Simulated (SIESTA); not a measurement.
## Te2Pd (Merenskyite) under changes of volume

One of the cells (24.111 Å³/atom); the others are scaled copies at fixed shape and fractional positions:

```
CELL_PARAMETERS angstrom
4.03650 0.00000 0.00000
-2.01825 3.49571 0.00000
0.00000 0.00000 5.12620
ATOMIC_POSITIONS crystal
Te 0.66667 0.33333 0.75000
Te 0.33333 0.66667 0.25000
Pd 0.00000 0.00000 0.00000
```

```yaml
Program: SIESTA 5.4.2
Functional: PBEsol
Potentials_or_basis: PseudoDojo 0.4 standard (PBEsol files)
Basis: DZP (energy shift 0.003 Ry; two zetas on semicore shells)
Grid_cutoff: 800 Ry
Energy_shift: 0.003 Ry
k_mesh: 8 × 8 × 5
Occupations: fermi-dirac, width 0.05 eV
Spin: no spin polarisation
```

```tsv
volume (Å³/atom)	energy over the lowest point (meV/atom)	pressure (GPa)	largest force (eV/Å)
22.664	?	?	?
23.147	64.03	10.1	1.646
23.629	37.58	7.5	1.397
24.111	18.50	5.2	1.171
24.593	6.17	3.0	0.948
25.075	0.52	1.0	0.745
25.558	0.00	-0.6	0.572
```

What does the run at 22.664 Å³/atom give?

Energy over the lowest point 99.14 meV/atom; pressure 13.3 GPa; largest force 1.935 eV/Å.

Worked out: A Birch-Murnaghan fit of order 3 (a polynomial in V^(-2/3)) to the other rows has its minimum at 25.34 Å³/atom with B0 = V·E''(V) = 94 GPa and B' = 4.0 at fixed shape and positions, which overstates the stiffness. It gives 98.98 meV/atom at 22.664 Å³/atom, against the run's 99.14, and -dE/dV = 13.1 GPa, against 13.3.

Energies are extrapolated to zero smearing.

Caveats: the cell's inner coordinates are idealised or old, which leaves forces on the atoms; the basis of atomic orbitals isn't converged, which shifts pressures, moduli and gaps.

Time and hardware: 7 timed runs behind this (PBEsol single point; inputs of 3 atoms) took 71 s to 1.7 min of wall time each (median 80 s), on one thread of Intel Xeon Platinum 8375C (Ice Lake). Launch command of the longest: `siesta < Te2Pd.fdf > Te2Pd.out 2>&1`. The hosts were shared with other jobs.
